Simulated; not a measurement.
## Stiffness of GaAs from strained cells

```xyz
2
Lattice="0.0000 2.8268 2.8268 2.8268 0.0000 2.8268 2.8268 2.8268 0.0000" Properties=species:S:1:pos:R:3 pbc="T T T"
Ga    0.0000    0.0000    0.0000
As    4.2403    4.2403    4.2403
```

Atoms are numbered in the order listed.

The conventional cell has a = 5.654 Å, b = 5.654 Å, c = 5.654 Å, α = 90.00°, β = 90.00°, γ = 90.00°. Around Ga (atom 1) lie 4 As at 2.45 Å. As (atom 2) is surrounded by 4 Ga at 2.45 Å.

The cell is COD entry 9008845, as deposited and not checked against the literature; nothing was relaxed.

Method: DFT, PBE, all-electron LAPW, scalar-relativistic.

Settings: a Γ-centred 11×11×11 k mesh, Fermi–Dirac smearing of 0.05 eV, basis error target 0.5 meV/atom, no spin polarisation.

The unstrained cell is at 3.29 GPa. Large strains and very small stresses are left out. Each strain is applied once, with fractional coordinates held (clamped ions), and σ below is the change of stress, positive in tension. One finite strain gives stress–strain coefficients at this pressure with an error of the order of the strain times third-order constants, a few per cent for each per cent of strain.

(1) Estimate the stiffness probed by this change, and the stress that it gives: z strained by -1 % at fixed volume.

(2) With z strained by +3 % at fixed volume, the run gives σzz − σxx = 2.84 GPa and εzz − εxx = 0.0447. Which stiffness follows?

(3) Estimate the stiffness probed by this change, and the stress that it gives: equal xy, yz and zx engineering shear strains of -1 %.

(4) Estimate the stiffness probed by this change, and the stress that it gives: equal xy, yz and zx engineering shear strains of +1 %.

(5) The two estimates of C11 − C12 differ. Why, and which value is best?

(6) The two estimates of C44 (clamped ions) differ. Why, and which value is best?

(7) Scaling the volume by 0.9900 and 1.0100 gives 4.07 GPa and 2.55 GPa. Combine this with the best C11 − C12 to estimate C11 and C12.

Results:

(1) σzz − σxx = -0.86 GPa and εzz − εxx = -0.0150, so C11 − C12 = (σzz − σxx)/(εzz − εxx) = 57 GPa.

(2) C11 − C12 = (σzz − σxx)/(εzz − εxx) = 63 GPa.

(3) σxy = -0.80 GPa and γxy = 2εxy = -0.0100, so C44 (clamped ions) = σxy/γxy = 80 GPa.

(4) σxy = 0.77 GPa and γxy = 2εxy = 0.0100, so C44 (clamped ions) = σxy/γxy = 77 GPa.

(5) Finite strains add third-order terms, which change sign with the strain; interpolating the two linearly to zero strain gives 59 GPa, the better value.

(6) Finite strains add third-order terms, which change sign with the strain; interpolating the two linearly to zero strain gives 78 GPa, the better value.

(7) B = −ΔP/Δln V = 75.9 GPa = (C11 + 2 C12)/3; with C11 − C12 = 58.8 GPa, C11 = B + (2/3)(C11 − C12) = 115 GPa and C12 = B − (C11 − C12)/3 = 56 GPa.

Timing: 7 timed runs behind this (inputs of 2 atoms) took 22 to 84 s of wall time each (median 41 s), on one thread of Arm Neoverse V1 or Intel Xeon 6975P-C (Granite Rapids), where recorded. Launch command of the longest: `dft run input.yaml --threads 1 --pin off --max-ram 2048MiB --backend cpu --events-out ev --progress --plain --runs-dir out`. Some hosts were shared, so the times are rough. The program was a development build.
